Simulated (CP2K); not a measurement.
Runs of CP2K 2026.2 on CuPt. It takes space group R-3m (No. 166, trigonal). The conventional cell has a = 2.725 Å, b = 2.725 Å, c = 12.733 Å, α = 90.00°, β = 90.00°, γ = 120.00°. Pt (site symmetry -3m) has 6 Cu at 2.64 Å and 6 Pt at 2.72 Å as nearest neighbours. Around Cu (site symmetry -3m) lie 6 Pt at 2.64 Å and 6 Cu at 2.72 Å. The cell comes from a database or a generator and needn't be the stable form of this composition.

| task | level | potentials or basis | cell | smearing | EPS_DEFAULT | NGRIDS | CUTOFF of the grids | points a segment of the path (NPOINTS) | bands added on the path | gap on the mesh (eV) | pressure (GPa) |
| --- | --- | --- | --- | --- | --- | --- | --- | --- | --- | --- | --- |
| single point | PBEsol | POTENTIAL_UZH Pt GTH-PBE-q18, Cu GTH-PBE-q11; TZVP-MOLOPT-PBE-GTH basis | atoms moved at random, drawn with an rms of 0.05 Å | fermi-dirac 0.05 eV | 1.0E-10 | 5 | 450 Ry | - | - | none | -2.6 |
| band structure | LDA | GTH_POTENTIALS Pt GTH-PADE-q18, Cu GTH-PADE-q11; TZVP-MOLOPT-PBE-GTH basis | as given | fermi-dirac 0.0259 eV | 1.0E-10 | 4 | 450 Ry | 10 | 4 | none | -16.0 |
| band structure | r2SCAN | POTENTIAL_UZH Pt GTH-SCAN-q18, Cu GTH-SCAN-q11; TZVP-MOLOPT-SCAN-GTH basis | as given | fermi-dirac 0.05 eV | 1.0E-10 | 4 | 675 Ry | 10 | 6 | none | 1.5 |
| band structure | PBEsol | POTENTIAL_UZH Pt GTH-PBE-q18, Cu GTH-PBE-q11; TZVP-MOLOPT-PBE-GTH basis | as given | fermi-dirac 0.05 eV | 1.0E-9 | 4 | 450 Ry | 10 | 6 | none | (a) |

Alike in all rows: no spin polarisation; k mesh 11 × 11 × 11.

Problem. Fill in the values left out.

Solution. (a) -2.7.

Caveats: the basis of atomic orbitals isn't converged, which shifts pressures, moduli and gaps; spin-orbit coupling is left out, which moves the levels of the heavy elements (some runs); the potentials were made for another functional, which shifts forces and pressure (some runs); so large a pressure means that the cell lies far from this level's equilibrium, or that cutoff or potentials fall short (some runs).

A k mesh can miss the band edges, and the runs leave out spin-orbit coupling on Pt.

A gap of «none» marks a metal or a gap under the smearing width.

Wall times with 2 atoms in the input: PBEsol band structure, 4.3 min; LDA band structure, 5.9 min; PBEsol single point, 6.4 min; r2SCAN band structure, 12 min. They ran on one thread of Arm Neoverse V1 or Arm Neoverse V2. Launch command of the longest: `OMP_NUM_THREADS=1 cp2k.psmp -i cupt_bands.inp -o cupt_bands.out`. This isn't a like-for-like benchmark. The hosts were shared with other jobs.
